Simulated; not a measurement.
# MnI2 (P-3m1)

All numbers are calculated (LDA+U, U = 4.0 eV, J = 0.5 eV (Liechtenstein form) on Mn d, fully localised double counting, collinear spin, scalar-relativistic, 420 eV, PAW set soft_2 (made for PBE), 5×5×5 mesh, Gaussian smearing of 0.05 eV) with a plane-wave PAW code.

```yaml
crystal:
  lattice:
    - [4.16000, 0.00000, 0.00000]
    - [-2.08000, 3.60267, 6.82000]
    - [0.00000, 0.00000, 13.64000]
  atoms:
    - { symbol: Mn, position: [0.00000, 0.00000, 0.00000] }
    - { symbol: I, position: [0.33333, 0.66667, 0.79167] }
    - { symbol: I, position: [0.66667, 0.33333, 0.20833] }
    - { symbol: Mn, position: [0.00000, 0.00000, 0.50000] }
    - { symbol: I, position: [0.33333, 0.66667, 0.29167] }
    - { symbol: I, position: [0.66667, 0.33333, 0.70833] }
```

The structure is that of a cell as deposited in COD, unrelaxed. The cell shown is twice the primitive one, so that more magnetic patterns fit.

Cell and atoms stay fixed. Atoms count from 1 in the text and from 0 in parts of the program's output.

Two runs on this cell converged from different starts. The ends of their outputs, energies left out (λ are the eigenvalues of a shell's occupation matrix):

Run A:

```
Magnetization: 0.0000 μB (49.0000 up, 49.0000 down)
Absolute magnetization: 3.8273 μB (∫|ρ↑−ρ↓|, with the PAW one-centre terms)
Per-site moments (μB) at R_I (Å): [(1.07146, 1.21499), (0.01804, 1.21499), (0.01804, 1.21499), (-1.07146, 1.21499), (-0.01803, 1.21499), (-0.01803, 1.21499)]
Fermi energy:    6.346217 eV
--- Forces (eV/Å), atoms counted from 1 ---
  atom   1  Mn     0.00000000     0.00000000     0.00000000
  atom   2  I      0.00000000     0.31677809    -1.14810378
  atom   3  I      0.00000000    -0.31677809     1.14810378
  atom   4  Mn     0.00000000     0.00000000     0.00000000
  atom   5  I      0.00000000     0.31682981    -1.14798946
  atom   6  I      0.00000000    -0.31682981     1.14798946
--- Stress (GPa, compression-positive) ---
       -7.729326       0.000000       0.000000
        0.000000      -5.495513       1.788941
        0.000000       1.788920      -6.714426
  P = ⅓ Tr σ = -6.6464 GPa (-66.464 kbar)
--- Löwdin populations: 6 sites ---
  site symbol       q [e]    m [muB]
     0     Mn     14.2279     1.1558
     1      I     17.2961     0.0257
     2      I     17.2961     0.0257
     3     Mn     14.2280    -1.1558
     4      I     17.2962    -0.0257
     5      I     17.2962    -0.0257
--- Occupation matrices: 2 shells (run DFT+U table (all-electron-ortho-atomic); ε = 1.23e-2) ---
  Mn0 d_3D up     Tr n = 3.3724  λ = 0.137 0.253 0.992 0.995 0.996
  Mn0 d_3D dn     Tr n = 2.2336  λ = 0.019 0.065 0.169 0.988 0.993
  Mn3 d_3D up     Tr n = 2.2336  λ = 0.019 0.065 0.169 0.988 0.993
  Mn3 d_3D dn     Tr n = 3.3724  λ = 0.137 0.253 0.992 0.995 0.996
```

Run B:

```
Magnetization: 0.0000 μB (49.0000 up, 49.0000 down)
Absolute magnetization: 9.7268 μB (∫|ρ↑−ρ↓|, with the PAW one-centre terms)
Per-site moments (μB) at R_I (Å): [(4.58877, 1.21499), (-0.01724, 1.21499), (-0.01724, 1.21499), (-4.58877, 1.21499), (0.01724, 1.21499), (0.01724, 1.21499)]
Fermi energy:    7.102212 eV
--- Forces (eV/Å), atoms counted from 1 ---
  atom   1  Mn     0.00000000     0.00000000     0.00000000
  atom   2  I      0.00000000     0.00761806    -0.46991399
  atom   3  I      0.00000000    -0.00761806     0.46991399
  atom   4  Mn     0.00000000     0.00000000     0.00000000
  atom   5  I      0.00000000     0.00761727    -0.46991381
  atom   6  I      0.00000000    -0.00761727     0.46991381
--- Stress (GPa, compression-positive) ---
       -2.693329       0.000000       0.000000
        0.000000      -2.678096       0.046816
        0.000000       0.046816      -2.905255
  P = ⅓ Tr σ = -2.7589 GPa (-27.589 kbar)
--- Löwdin populations: 6 sites ---
  site symbol       q [e]    m [muB]
     0     Mn     13.9455     4.7406
     1      I     17.4258    -0.0319
     2      I     17.4258    -0.0319
     3     Mn     13.9455    -4.7406
     4      I     17.4258     0.0319
     5      I     17.4258     0.0319
--- Occupation matrices: 2 shells (run DFT+U table (all-electron-ortho-atomic); ε = 5.63e-4) ---
  Mn0 d_3D up     Tr n = 4.9905  λ = 0.997 0.997 0.999 0.999 0.999
  Mn0 d_3D dn     Tr n = 0.2953  λ = 0.020 0.021 0.021 0.116 0.118
  Mn3 d_3D up     Tr n = 0.2953  λ = 0.020 0.021 0.021 0.116 0.118
  Mn3 d_3D dn     Tr n = 4.9905  λ = 0.997 0.997 0.999 0.999 0.999
```

Which run lies higher in energy, by how much, and why?

Run A, by 855.8 meV/atom. Run A has 5 filled d spin orbitals, 1 more of one spin than of the other, a gap of 1.23 eV; run B has 5 d electrons in filled orbitals, 5 of them unpaired, the high-spin filling, a gap of 2.55 eV. The shells hold 5.61 electrons an ion in run A and 5.29 in run B with the same number of filled orbitals, so the difference is covalency, not valence. The Hubbard term of the energy is 0.96 eV per cell in run B and 1.05 eV in run A. Of the difference of 5.13 eV per cell, the Hubbard term gives 0.09 eV and all other terms 5.05 eV, so the Hubbard term itself makes little of it, though U shapes both states. The other terms are taken on each state's own density, so they aren't the result of a run without U.

Every start opposed the Mn moments, so their parallel order wasn't tried.

In the lower state the fixed cell carries a pressure of -2.8 GPa and forces up to 0.47 eV/Å; relaxing would change energies and could change the order of close states.

Run A started from: random orbitals: pairs of harmonics, lower spin (3+2 electrons), moments Mn1 1.00; Mn4 -1.00 μB, occupations held until the density converged. Run B started from atoms, symmetry kept, no search, moments Mn1 5.00; Mn4 -5.00 μB. At this level the cell was started in 7 ways. Run B holds the lowest state found for this cell, which doesn't make it the ground state. Spin–orbit coupling is left out. U is one value of a scan, not fitted to this compound, so the states needn't resemble the real material's. A gap on the mesh alone may shrink between mesh points.

Timing: 11 timed runs behind this (inputs of 6 atoms) took 46 s to 8.1 min of wall time each (median 1.7 min), on 4 threads of Arm Neoverse N1. Launch command: `dft run input.yaml --threads 4 --pin off --max-ram 6144MiB --backend cpu --events-out ev --progress --plain --runs-dir out`. The hosts were shared, and the program was a development build.
